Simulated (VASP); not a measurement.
**A VASP 6.6.1 single-point calculation on Cu3N**

INCAR

```
LCHARG = .FALSE.
LASPH = .TRUE.
NSW = 0
NBANDS = 27
ISMEAR = -1
METAGGA = RTPSS
PREC = Accurate
EDIFF = 1E-7
LREAL = .FALSE.
IBRION = -1
ISIF = 2
SIGMA = 0.02
ENCUT = 520
NELM = 120
LWAVE = .FALSE.
```

KPOINTS

```
KPOINTS created by Atomic Simulation Environment
0
Gamma
6 6 6
0 0 0
```

POSCAR

```
Cu N
 1.0000000000000000
     4.0087746093999996    0.0000000000000000    0.0000000000000000
     0.0000000000000000    4.0087746093999996    0.0000000000000000
     0.0000000000000000    0.0000000000000000    4.0087746093999996
 Cu  N
   3   1
Cartesian
  2.0043873047000003  0.0000000000000000  0.0000000000000000
  0.0000000000000000  2.0043873047000003  0.0000000000000000
  0.0000000000000000  0.0000000000000000  2.0043873047000003
  0.0000000000000000  0.0000000000000000  0.0000000000000000
```

The recommended PBE PAW datasets give the neutral cell 38 valence electrons.

Command

```
mpirun -np 1 vasp_std
```

OSZICAR

```
N       E                     dE             d eps       ncg     rms          rms(c)
DAV:   1     0.303500703680E+03    0.30350E+03   -0.17365E+04  1080   0.210E+03
DAV:   2     0.218915753047E+02   -0.28161E+03   -0.26950E+03  1083   0.360E+02
DAV:   3    -0.972147551641E+01   -0.31613E+02   -0.29923E+02  1431   0.152E+02
DAV:   4    -0.110668494425E+02   -0.13454E+01   -0.13283E+01  1616   0.344E+01
DAV:   5    -0.110762952776E+02   -0.94458E-02   -0.94421E-02  1404   0.301E+00    0.190E+01
DAV:   6    -0.117808116674E+02   -0.70452E+00   -0.92932E+01  1242   0.204E+02    0.161E+01
DAV:   7    -0.547600046231E+01    0.63048E+01   -0.21666E+01  1313   0.988E+01    0.330E+00
DAV:   8    -0.540274640529E+01    0.73254E-01   -0.25248E+00  1476   0.227E+01    0.202E+00
DAV:   9    -0.534599608569E+01    0.56750E-01   -0.25168E-01  1303   0.955E+00    0.478E-01
DAV:  10    -0.534931364963E+01   -0.33176E-02   -0.16234E-02  1503   0.241E+00    0.336E-01
DAV:  11    -0.534726218436E+01    0.20515E-02   -0.50504E-03  1362   0.172E+00    0.584E-02
DAV:  12    -0.534740373208E+01   -0.14155E-03   -0.14707E-03  1558   0.540E-01    0.715E-02
DAV:  13    -0.534732198879E+01    0.81743E-04   -0.29658E-04  1300   0.357E-01    0.119E-02
DAV:  14    -0.534731856039E+01    0.34284E-05   -0.13597E-05  1565   0.397E-02    0.310E-03
DAV:  15    -0.534731957819E+01   -0.10178E-05   -0.11002E-06  1457   0.179E-02    0.131E-03
DAV:  16    -0.534732071741E+01   -0.11392E-05   -0.31106E-07  1002   0.595E-03    0.131E-03
DAV:  17    -0.534732029903E+01    0.41838E-06   -0.14437E-07   636   0.791E-03    0.236E-04
DAV:  18    -0.534732023133E+01    0.67697E-07   -0.14710E-08   618   0.233E-03
   1 F= -.53473202E+01 E0= -.53473202E+01  d E =-.164055E-07
```

From OUTCAR

```
k-points           NKPTS =     20   k-points in BZ     NKDIM =     20   number of bands    NBANDS=     27

   NELECT =      38.0000    total number of electrons

   dimension x,y,z NGX =    30 NGY =   30 NGZ =   30
   dimension x,y,z NGXF=    60 NGYF=   60 NGZF=   60

  energy-cutoff  :      520.00
  volume of cell :       64.42
      direct lattice vectors                 reciprocal lattice vectors
     4.008774609  0.000000000  0.000000000     0.249452787  0.000000000  0.000000000
     0.000000000  4.008774609  0.000000000     0.000000000  0.249452787  0.000000000
     0.000000000  0.000000000  4.008774609     0.000000000  0.000000000  0.249452787

 k-points in reciprocal lattice and weights: KPOINTS created by Atomic Simulation Env
   0.00000000  0.00000000  0.00000000       0.005
   0.16666667  0.00000000  0.00000000       0.028
   0.33333333  0.00000000  0.00000000       0.028
   0.50000000  0.00000000  0.00000000       0.014
   0.16666667  0.16666667  0.00000000       0.056
   0.33333333  0.16666667  0.00000000       0.111
   0.50000000  0.16666667  0.00000000       0.056
   0.33333333  0.33333333  0.00000000       0.056
   ...

 E-fermi :   3.5567

 k-point     1 :       0.0000    0.0000    0.0000
  band No.  band energies     occupation
      1     -12.6576      2.00000
      2      -1.1158      2.00000
      3      -0.6331      2.00000
      4      -0.6331      2.00000
      5      -0.6331      2.00000
      6       0.1873      2.00000
      7       0.1873      2.00000
      8       0.1873      2.00000
      9       0.5287      2.00000
     10       0.5287      2.00000
     11       1.3025      2.00000
     12       1.3025      2.00000
     13       1.3974      2.00000
     14       1.3974      2.00000
     15       1.3974      2.00000
     16       1.7727      2.00000
     17       1.7727      2.00000
     18       1.7727      2.00000
     19       1.8522      2.00000
     20       3.8544      0.00000
     21       8.1027      0.00000
     22       8.1027      0.00000
     23       9.6499      0.00000
     24       9.6499      0.00000
     25       9.6499      0.00000
     26      14.5466      0.00000
     27      14.7599      0.00000

 k-point     2 :       0.1667    0.0000    0.0000
  band No.  band energies     occupation
      1     -12.5877      2.00000
      2      -1.5940      2.00000
      3      -0.8474      2.00000
      4      -0.8474      2.00000
      5      -0.7297      2.00000
      6       0.2087      2.00000
      7       0.3898      2.00000
      8       0.3898      2.00000
      9       0.5400      2.00000
     10       0.6221      2.00000
     11       1.3038      2.00000
     12       1.3754      2.00000
     13       1.3991      2.00000
     14       1.3991      2.00000
     15       1.5228      2.00000
     16       1.7728      2.00000
     17       1.7995      2.00000
     18       1.8479      2.00000
     19       1.8479      2.00000
     20       4.1467      0.00000
     21       7.3197      0.00000
     22       8.2632      0.00000
     23       9.7579      0.00000
     24       9.7579      0.00000
     25      10.5724      0.00000
     26      13.4146      0.00000
     27      13.8007      0.00000

 ...

  Total       -5.7507218     -5.7507218     -5.7507218     -0.0000000      0.0000000     -0.0000000
  in kB     -143.0204111   -143.0204111   -143.0204111     -0.0000000      0.0000000     -0.0000000
  external PRESSURE =    -143.0204111 kB  Pullay stress =       0.0000000 kB

 POSITION                                       TOTAL-FORCE (eV/Angst)
 -----------------------------------------------------------------------------------
      2.00439      0.00000      0.00000         0.000000      0.000000      0.000000
      0.00000      2.00439      0.00000         0.000000      0.000000      0.000000
      0.00000      0.00000      2.00439         0.000000      0.000000      0.000000
      0.00000      0.00000      0.00000         0.000000      0.000000      0.000000
 -----------------------------------------------------------------------------------
    total drift:                                0.000000      0.000000      0.000000

  FREE ENERGIE OF THE ION-ELECTRON SYSTEM (eV)
  ---------------------------------------------------
  free  energy   TOTEN  =        -5.3473202313 eV

  energy  without entropy=       -5.3473202149  energy(sigma->0) =       -5.34732022
```

It converged. Results: gap between bands v and c on the k mesh 0.56 eV; least direct gap on the k mesh 1.03 eV; pressure -14.3 GPa. Band v is the last that the valence electrons fill when counted band by band, and c is the next.

On sound settings PBE gives a gap of 0.62 eV on its mesh and a pressure of -11.2 GPa for the intended cell.

The run took about 1.9 min on one core of a shared host (Intel Xeon Platinum 8488C) and held 0.18 GiB at most.
